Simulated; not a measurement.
Input of a run:

input.yaml

```yaml
crystal:
  lattice: { a: 3.50984768, b: 3.50984768, c: 6.59959885, alpha: 90.0, beta: 90.0, gamma: 120.0 }
  space_group: 164
  reduce_to_primitive: true
  atoms:
    - { symbol: Ta, wyckoff: "1a", position: [0.0, 0.0, 0.0] }
    - { symbol: Se, wyckoff: "2d", position: [0.3333333333, 0.6666666667, 0.24660727] }
hamiltonian:
  xc: r2scan0
  pseudopotentials: { kind: paw, partial_waves: polarizable }
kpoints:
  mp_grid: { grid: [6, 6, 3] }
scf:
  occupations: { method: gaussian, width: 0.1 }
output:
  forces: true
  stress: true
  eigenvalues: true
  bader: true
  populations: intrinsic
```

Potentials or basis: built-in PAW polarizable.

Command:

```bash
$ dft run input.yaml --threads 2 --pin off --max-ram 5120MiB --backend cpu --events-out ev --progress --plain --runs-dir out
```

Q: Estimate the Bader charges.

A: Ta +1.81; Se -0.91 e.

Q: Predict the band gap on the k mesh.

A: None (metal or under the smearing width).

Stress tensor (GPa, compression positive):
```
-1.71  0.00  0.00
 0.00 -1.71  0.00
 0.00  0.00 -2.03
```

Caveat: the PAW data sets come from PBE, with cores solved anew for the run's functional, which leaves a small shift of forces and pressure; the thresholds are loose for stress. The run has no spin-orbit coupling, so splittings on Ta are missing.

Cost: the run behind this (3 atoms in its input) needed 59 s of wall time on 2 threads of Arm Neoverse V2, with a peak memory of 2.1 GiB. The host was shared, so the time is rough. The program was a development build.
